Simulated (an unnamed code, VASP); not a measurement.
## SrTe: VASP beside the unnamed code

The input INCAR:

```
SYSTEM = SrTe
PREC = Accurate
ENCUT = 520
EDIFF = 1E-7
ISMEAR = -1
SIGMA = 0.01
LREAL = .FALSE.
LASPH = .TRUE.
NELM = 60
ALGO = Normal
ISIF = 2
LWAVE = .FALSE.
LCHARG = .FALSE.
GGA = PE
NBANDS = 15
```

The input KPOINTS:

```
regular mesh
0
G
  7 7 7
  0 0 0
```

File POSCAR:

```
SrTe
1.0
    0.0000000000      3.3558353104      3.3558353104
    3.3558353104      0.0000000000      3.3558353104
    3.3558353104      3.3558353104      0.0000000000
Sr Te
1 1
Direct
    0.0000000000      0.0000000000      0.0000000000
    0.5000000000      0.5000000000      0.5000000000
```

Input for the unnamed code:

```yaml
crystal:
  lattice:
    - [0.0, 3.3558353104, 3.3558353104]
    - [3.3558353104, 0.0, 3.3558353104]
    - [3.3558353104, 3.3558353104, 0.0]
  atoms:
    - { symbol: Sr, position: [0.0, 0.0, 0.0] }
    - { symbol: Te, position: [0.5, 0.5, 0.5] }
kpoints:
  mp_grid: { grid: [7, 7, 7] }
scf:
  occupations: { method: fermi_dirac, width: 0.01 }
hamiltonian:
  xc: pbe
  pseudopotentials: { kind: all_electron, lapw: { basis_error: 0.003 } }
output:
  forces: true
  stress: true
  eigenvalues: true
```

Alike in both runs: task single point; functional PBE; k mesh 7 × 7 × 7; occupations fermi-dirac, width 0.01 eV; no spin polarisation.

|  | VASP | unnamed code |
| --- | --- | --- |
| version | VASP 6.6.1 | unnamed code |
| potentials or method | VASP PAW PBE potentials, release 64 (Sr_sv, Te) | all-electron LAPW, scalar-relativistic |
| plane-wave cutoff (eV) | 520 | see its input |

The unnamed code gave:

| Quantity | Value |
| --- | --- |
| gap on the k mesh at the Fermi level (eV) | 1.83 |
| pressure (GPa) | 0.1 |

Q: Which values does VASP return?

A: gap on the k mesh at the Fermi level (eV): 1.80; pressure (GPa): 0.2.

The unnamed code ran all-electron here, so the differences hold the error of VASP's frozen core and of both bases.

Caveats: spin-orbit coupling is left out, which moves the levels of the heavy elements; an odd mesh through Γ misses points on the zone boundary, where band edges often lie. Expect the measured gap to be larger: semilocal functionals such as PBE lack the derivative discontinuity.

How long it took:

- unnamed code: 2.8 s of wall time on 1 thread (processor not recorded), started by `dft run input.yaml --threads 1 --pin off --max-ram 2048MiB --backend cpu --events-out ev --progress --plain --runs-dir out`.

Each run was timed once on a shared host, so it is rough. A run may also have computed things that aren't shown. The unnamed code was a development build.
